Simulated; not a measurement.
Set up this calculation, as the native input.

```yaml
Task: relaxation of cell and atoms
Functional: PBE
Potentials_or_basis: built-in PAW
Cutoff: "420 eV (not typed: the program's choice for these potentials)"
k_mesh: 8 × 8 × 4
Occupations: fermi-dirac, width 0.05 eV
Spin: no spin polarisation
Hubbard_terms: Ti d U = 5 eV
Hubbard_projectors: ortho-atomic (the default)
Double_counting: fll (the default)
```

Crystal: TiTe2.

```xyz
3
Lattice="3.7770 0.0000 0.0000 -1.8885 3.2710 0.0000 0.0000 0.0000 6.4980" Properties=species:S:1:pos:R:3 pbc="T T T"
Te    0.0000    2.1807    4.7903
Te    1.8885    1.0903    1.7077
Ti    0.0000    0.0000    0.0000
```

These files were run (other wordings do the same):

input.yaml

```yaml
crystal:
  lattice:
    - [3.777, 0.0, 0.0]
    - [-1.8885, 3.2709779501, 0.0]
    - [0.0, 0.0, 6.498]
  atoms:
    - { symbol: Te, position: [0.3333333333, 0.6666666667, 0.7372] }
    - { symbol: Te, position: [0.6666666667, 0.3333333333, 0.2628] }
    - { symbol: Ti, position: [0.0, 0.0, 0.0] }
hamiltonian:
  xc: pbe
  pseudopotentials: { kind: paw }
  hubbard: { sites: [{ species: Ti, l: d, u_eff: 5.0 }] }
kpoints:
  mp_grid: { grid: [8, 8, 4] }
scf:
  occupations: { method: fermi_dirac, width: 0.05 }
output:
  forces: true
  stress: true
  eigenvalues: true
  write_density: true
  write_potential: true
  elf: true
  volumetric_format: npy
relax:
  f_tol: 0.01
  max_steps: 40
  cell: { stress_tol: 0.05 }
```

Potentials or basis: built-in PAW.

Run with:

```console
$ dft run input.yaml --threads 2 --pin off --max-ram 5632MiB --backend cpu --events-out ev --progress --plain --runs-dir out
```

Results of the run:

```json
{"Relaxed volume": "34.79 Å³/atom", "Relaxed cell": "a = 4.006 Å, b = 4.006 Å, c = 7.508 Å, α = 90.00°, β = 90.00°, γ = 120.00°", "Space group after relaxing (to 0.05 Å)": "P-3m1 (No. 164)", "Energy gained by relaxing": "87.4 meV/atom", "Ionic steps": "12", "Pressure after relaxing": "0.0 GPa", "Band gap on the k mesh": "0.56 eV, indirect (least direct gap 0.79 eV)"}
```

Caveat: the volume moved by over 15 %; the plane-wave basis is chosen anew once the cell has moved, so the energies of steps on either side of that aren't comparable; spin-orbit coupling is left out, which moves the levels of the heavy elements; this functional lacks dispersion, which binds the layers, so the pressure and a relaxed spacing across them are unreliable, and here the layers came unbound; the U is typed as a test and isn't derived for this compound.

It took 37 s on 2 threads of Arm Neoverse V2, with other jobs on the host, peak memory 0.49 GiB.
